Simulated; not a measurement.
Input and command of a calculation (plane waves; scalar-relativistic PAW potentials unless the input names others):

```yaml
crystal:
  lattice:
    - [0.0, 2.2826938864, 2.2826938864]
    - [2.2826938864, 0.0, 2.2826938864]
    - [2.2826938864, 2.2826938864, 0.0]
  atoms:
    - { symbol: Be, position: [0.25, 0.25, 0.25] }
    - { symbol: Be, position: [0.75, 0.75, 0.75] }
    - { symbol: B, position: [0.0, 0.0, 0.0] }
basis:
  ecutwfc: 420
kpoints:
  mp_grid: { grid: [18, 18, 18] }
hamiltonian:
  xc: pbe
  pseudopotentials: { kind: nc }
scf:
  occupations: { method: gaussian, width: 0.1 }
  max_iter: 80
output:
  forces: true
  eigenvalues: true
  stress: true
relax:
  adjacent_minimum: "off"
  f_tol: 0.01
  max_steps: 80
  cell: { stress_tol: 0.05 }
magnetization:
  spin_polarized: true
  spin_orbit: true
```

```bash
dft run input.yaml --threads 1 --pin off --max-ram 2560MiB --backend cpu --events-out ev --progress --plain --runs-dir out
```

Task: Will this input run?

Result: The program refuses it, because of spin-orbit coupling on scalar files and without noncollinear: true (magnetization: not typed → {"spin_polarized": true, "spin_orbit": true}; hamiltonian.pseudopotentials: not typed → {"kind": "nc"}). Without those keys it is accepted.

Abridged log:
```
Error: 2 input errors — fix all and re-run
  1. inconsistent input (magnetization.spin_orbit, magnetization.noncollinear): true requires noncollinear: true — spin–orbit coupling acts on 2-spinor wavefunctions; set both flags
  2. inconsistent input (magnetization.spin_orbit, hamiltonian.pseudopotentials.kind): true requires a fully-relativistic hamiltonian.pseudopotentials.kind (nc_fr or paw_fr), or kind: all_electron without datasets and paw, which then solves Dirac's equation on LAPW. paw_fr resolves this project's PAW files (source: dft) by j as it reads them
```